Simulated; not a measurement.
## Time and memory for Mg3H2S2O10

```yaml
crystal:
  lattice:
    - [6.9602110307, -2.783339, 0.0]
    - [6.9602110307, 2.783339, 0.0]
    - [-1.8938003778, 0.0, 4.8029606865]
  atoms:
    - { symbol: Mg, position: [0.5, 0.5, 0.0] }
    - { symbol: Mg, position: [0.5, 0.0, 0.5] }
    - { symbol: Mg, position: [0.0, 0.5, 0.5] }
    - { symbol: H, position: [0.396578, 0.396578, 0.480628] }
    - { symbol: H, position: [0.603422, 0.603422, 0.519372] }
    - { symbol: S, position: [0.122916, 0.122916, 0.880165] }
    - { symbol: S, position: [0.877084, 0.877084, 0.119835] }
    - { symbol: O, position: [0.36811, 0.36811, 0.627495] }
    - { symbol: O, position: [0.63189, 0.63189, 0.372505] }
    - { symbol: O, position: [0.193494, 0.193494, 0.18222] }
    - { symbol: O, position: [0.716518, 0.160366, 0.178957] }
    - { symbol: O, position: [0.160366, 0.716518, 0.178957] }
    - { symbol: O, position: [0.189949, 0.189949, 0.709548] }
    - { symbol: O, position: [0.806506, 0.806506, 0.81778] }
    - { symbol: O, position: [0.283482, 0.839634, 0.821043] }
    - { symbol: O, position: [0.839634, 0.283482, 0.821043] }
    - { symbol: O, position: [0.810051, 0.810051, 0.290452] }
kpoints:
  mp_grid: { grid: [4, 4, 4] }
scf:
  occupations: { method: fermi_dirac, width: 0.02 }
hamiltonian:
  xc: r2scan
  pseudopotentials: { kind: paw }
output:
  forces: true
  stress: true
  populations: true
  efg:
    quadrupole_moments_barn: { Mg: 0.1994, H: 0.00285783, S: -0.0694, O: -0.02558 }
    contact_densities: true
```

```sh
dft run input.yaml --threads 1 --pin off --max-ram 2560MiB --backend cpu --events-out ev --progress --plain --runs-dir out
```

It runs on 1 thread of Arm Neoverse V1 (aarch64; 8 cores open to the job, memory cap 2.5 GiB, no GPU), a shared host with a load of 0.3 a core.

(1) How much time and memory should be set aside?

Answers

(1) About 60 s of wall time (60 s of CPU time) and 1.2 GiB. The run holds 104 valence electrons in 69 bands, about 4735 plane waves a k-point and 24 irreducible k-points, and took 8 SCF iterations. Times on a shared host vary by tens of per cent.
